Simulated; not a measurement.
EuO: the effect of functional

EuO:

```xyz
2
Lattice="0.0000 2.5194 2.5194 2.5194 0.0000 2.5194 2.5194 2.5194 0.0000" Properties=species:S:1:pos:R:3 pbc="T T T"
Eu    0.0000    0.0000    0.0000
O     2.5194    2.5194    2.5194
```

The cell isn't the ideal one: volume scaled by 0.94.

Alike in all runs:

* Program: an electronic-structure code
* Task: single point
* Potentials or basis: all-electron LAPW, scalar-relativistic
* Cutoff: 303 eV (chosen from the basis error)
* Basis error allowed: 0.001 eV/atom
* k mesh: 9 × 9 × 9
* Occupations: fermi-dirac, width 0.05 eV
* Spin: collinear spin, ferromagnetic start
* Starting moments: [7.0, 0.0] μB

Task: One run gave: pressure -8.5 GPa; moment 6.87 μB. Which functional did it use?
A. r2SCAN
B. PBEsol
C. LDA

Result: C.

```csv
functional,pressure (GPa),moment (μB)
LDA,-8.5,6.87
PBEsol,-4.2,6.93
r2SCAN,0.7,6.98
```

Caveats: an open f shell can end in a state above the lowest; a cell with one magnetic atom can't hold antiferromagnetic order, which such compounds often take.

Wall times with 2 atoms in the input: LDA single point, 6.3 s; PBEsol single point, 7 s; r2SCAN single point, 11 s. They ran on 2 threads of AMD EPYC 9R45 (Zen 5). Each time covers all that its run computed. The hosts were shared, so the times are rough. The program was a development build.
